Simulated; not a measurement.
# NaSbSe2: computed properties

These are results of an electronic-structure code, DFT PBE, scalar-relativistic, plane waves, PAW, not measurements.

Settings: cutoff 420 eV, Γ-centred mesh 10×10×8 on the computed 4-atom cell, Gaussian smearing of 0.10 eV; no spin polarisation.

The structure is relaxed at this level of theory with its symmetry kept. Whether it is the stable form of this composition wasn't checked.

```cif
data_structure
_symmetry_space_group_name_H-M 'P 1'
_symmetry_Int_Tables_number 1
_cell_length_a 4.1897
_cell_length_b 4.1897
_cell_length_c 5.6962
_cell_angle_alpha 90.000
_cell_angle_beta 90.000
_cell_angle_gamma 90.000
_cell_volume 99.99
loop_
_atom_site_label
_atom_site_type_symbol
_atom_site_fract_x
_atom_site_fract_y
_atom_site_fract_z
_atom_site_occupancy
Na1 Na 0.00000 0.00000 0.00000 1
Sb1 Sb 0.50000 0.50000 0.50000 1
Se1 Se 0.00000 0.00000 0.50000 1
Se2 Se 0.50000 0.50000 0.00000 1
```

```
Space group                                                       : P4/mmm (No. 123)
Volume per atom                                                   : 25.00 Å³
Formation energy from the elements' standard states (uncorrected) : -0.547 eV/atom
Kohn–Sham band gap                                                : none (metal)
Density of states at the Fermi level                              : 0.03 states/eV per cell (so small that it hangs on the mesh: a semimetal, or crossings between mesh points)
Löwdin character within 0.5 eV of the Fermi level                 : Se 4p 72 %, Sb 5p 20 %
Bulk modulus                                                      : 48 GPa
Its pressure derivative                                           : 4.7
Bader charges (e)                                                 : Na (1 in the cell) 0.82, Sb (1 in the cell) 0.88, Se (1 in the cell) -0.76, Se (1 in the cell) -0.94
```

Spin-orbit coupling is left out, which matters for the bands of heavy elements.

Cost: 9 runs of about 4.8 core-minutes in all, on Intel Xeon 6975P-C (Granite Rapids) (shared hosts).